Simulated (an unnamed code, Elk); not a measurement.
**Deforming Se**

```xyz
3
Lattice="4.3662 0.0000 0.0000 -2.1831 3.7812 0.0000 0.0000 0.0000 4.9536" Properties=species:S:1:pos:R:3 pbc="T T T"
Se    0.9841    0.0000    1.6512
Se   -0.4921    0.8523    3.3024
Se    1.6910    2.9289    0.0000
```

Atom numbers follow the list: Se1, Se2, Se3.

The conventional cell has a = 4.366 Å, b = 4.366 Å, c = 4.954 Å, α = 90.00°, β = 90.00°, γ = 120.00°. Se (atom 1) has 2 Se at 2.37 Å as nearest neighbours.

The cell is COD entry 9012501, as deposited and not checked against the literature; nothing was relaxed.

Theory: Elk 11.2.3 with local patches, DFT, PBE, all-electron APW+lo, Dirac cores, scalar-relativistic bands.

Numerical set-up: a Γ-centred 6×6×5 k mesh, Fermi–Dirac smearing of 0.0272 eV, R·Kmax = 8 on the mean sphere radius, lmax = 10, no spin polarisation; the unnamed code's LAPW agrees with Elk's plain run of this crystal within 0.15 eV in the gap (where the two part, Elk's levels and gaps are left out).

Semilocal functionals give too small gaps.

x, y and z are the Cartesian axes of the cell as listed; fractional coordinates follow a strain, and an engineering shear is twice the off-diagonal strain component.

Problem. With this change (equal xy, yz and zx engineering shear strains of -3 %), what becomes of the gap?

Solution. Gap on the k mesh 1.31 → 1.09 eV.

With equal xy, yz and zx engineering shear strains of -1 %: gap on the k mesh 1.31 → 1.25 eV.

With equal xy, yz and zx engineering shear strains of +2 %: gap on the k mesh 1.31 → 1.14 eV.

Problem. With this change (equal xy, yz and zx engineering shear strains of -2 %), what becomes of the gap?

Solution. Gap on the k mesh 1.31 → 1.18 eV.

Problem. With this change (equal xy, yz and zx engineering shear strains of +3 %), what becomes of the gap?

Solution. Gap on the k mesh 1.31 → 1.03 eV.

Wall times with 3 atoms in the input: unnamed code, 44 s, on one thread of Intel Xeon 6975P-C (Granite Rapids), where recorded. Time covers all that its run computed. Some hosts were shared, and the unnamed code was a development build.
